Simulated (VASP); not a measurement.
# Ca3BiN in VASP: one cell, several levels of theory

Aim: gap, levels, forces and stress of Ca3BiN built on the database structure prototype, under -4.0 % equal strain in all directions at fixed geometry. Runs: PBE, r2SCAN. The results are then set beside those of the unnamed code for the same cell.

Program: VASP 6.6.1. PAW datasets, plane waves. Spin-unpolarised throughout; all numbers are computed.

## 1. The cell

The cell comes from an earlier relaxation with r2SCAN in another program.

The symmetry is Pm-3m (No. 221, cubic); a = 4.689 Å in the conventional setting, 20.63 Å³ an atom. Ca has 2 N at 2.34 Å and 4 Bi at 3.32 Å; Bi has 12 Ca at 3.32 Å; N has 6 Ca at 2.34 Å.

Structure file:

```cif
data_structure
_symmetry_space_group_name_H-M 'Pm-3m'
_symmetry_Int_Tables_number 221
_cell_length_a 4.6895
_cell_length_b 4.6895
_cell_length_c 4.6895
_cell_angle_alpha 90.000
_cell_angle_beta 90.000
_cell_angle_gamma 90.000
_cell_volume 103.13
loop_
_atom_site_label
_atom_site_type_symbol
_atom_site_symmetry_multiplicity
_atom_site_Wyckoff_symbol
_atom_site_fract_x
_atom_site_fract_y
_atom_site_fract_z
_atom_site_occupancy
Ca1 Ca 3 c 0.50000 0.00000 0.50000 1
Bi1 Bi 1 a 0.00000 0.00000 0.00000 1
N1 N 1 b 0.50000 0.50000 0.50000 1
```

## 2. PBE

INCAR reads:

```
ENCUT = 520.000000
SIGMA = 0.020000
EDIFF = 1.00e-07
GGA = PE
PREC = Accurate
IBRION = -1
ISIF = 2
ISMEAR = -1
NBANDS = 33
NELM = 120
NSW = 0
LASPH = .TRUE.
LCHARG = .FALSE.
LWAVE = .FALSE.
LREAL = .FALSE.
```

KPOINTS reads:

```
KPOINTS created by Atomic Simulation Environment
0
Gamma
6 6 6
0 0 0
```

KPOINTS_OPT reads:

```
special points
4
Reciprocal
0.0000000000 0.0000000000 0.0000000000 1
0.0000000000 0.5000000000 0.0000000000 1
0.5000000000 0.5000000000 0.0000000000 1
0.5000000000 0.5000000000 0.5000000000 1
```

POSCAR reads:

```
Ca Bi N
 1.0000000000000000
     4.6894686021999998    0.0000000000000000    0.0000000000000000
     0.0000000000000000    4.6894686021999998    0.0000000000000000
     0.0000000000000000    0.0000000000000000    4.6894686021999998
 Ca  Bi  N
   3   1   1
Cartesian
  2.3447343010999999  0.0000000000000000  2.3447343010999999
  0.0000000000000000  2.3447343010999999  2.3447343010999999
  2.3447343010999999  2.3447343010999999  0.0000000000000000
  0.0000000000000000  0.0000000000000000  0.0000000000000000
  2.3447343010999999  2.3447343010999999  2.3447343010999999
```

Potentials: the recommended PBE PAW datasets, 50 valence electrons in the neutral cell.

On the command line:

```console
$ mpirun -np 1 vasp_std
```

## 3. Single point with r2SCAN

INCAR reads:

```
ENCUT = 520.000000
SIGMA = 0.010000
EDIFF = 1.00e-07
ALGO = Normal
METAGGA = R2SCAN
PREC = Accurate
IBRION = -1
ISIF = 2
ISMEAR = 0
NBANDS = 33
NELM = 120
NSW = 0
LASPH = .TRUE.
LCHARG = .FALSE.
LWAVE = .FALSE.
LREAL = .FALSE.
```

KPOINTS is that of step 2.

KPOINTS_OPT is that of step 2.

POSCAR is that of step 2.

Before running it: what results should come out? Wanted: for each run, gap; pressure; the unnamed code: gap; the unnamed code: pressure.

**Answer**, as computed:

```
 level  gap (eV)  pressure (GPa)  unnamed: gap (eV)  unnamed: pressure (GPa)
   PBE      0.16           10.35              0.17                   10.05
r2SCAN      0.52            9.96              0.53                    9.40
```

The gap runs from 0.16 eV (PBE) to 0.52 eV (r2SCAN). Spin-orbit coupling is left out, though the cell holds Bi (Z = 83); in an element this heavy it can shift bands and gaps by tenths of an eV. The two programs agree on the gap within 0.02 eV, far less than the spread between functionals. Each program uses its own PAW datasets and cutoff.

Wall times with 5 atoms in the input: PBE single point, 69 s; r2SCAN single point, 3.2 min. They ran on one MPI rank of Intel Xeon Platinum 8488C. Each time covers all that its run computed. The hosts were shared, so the times are rough.
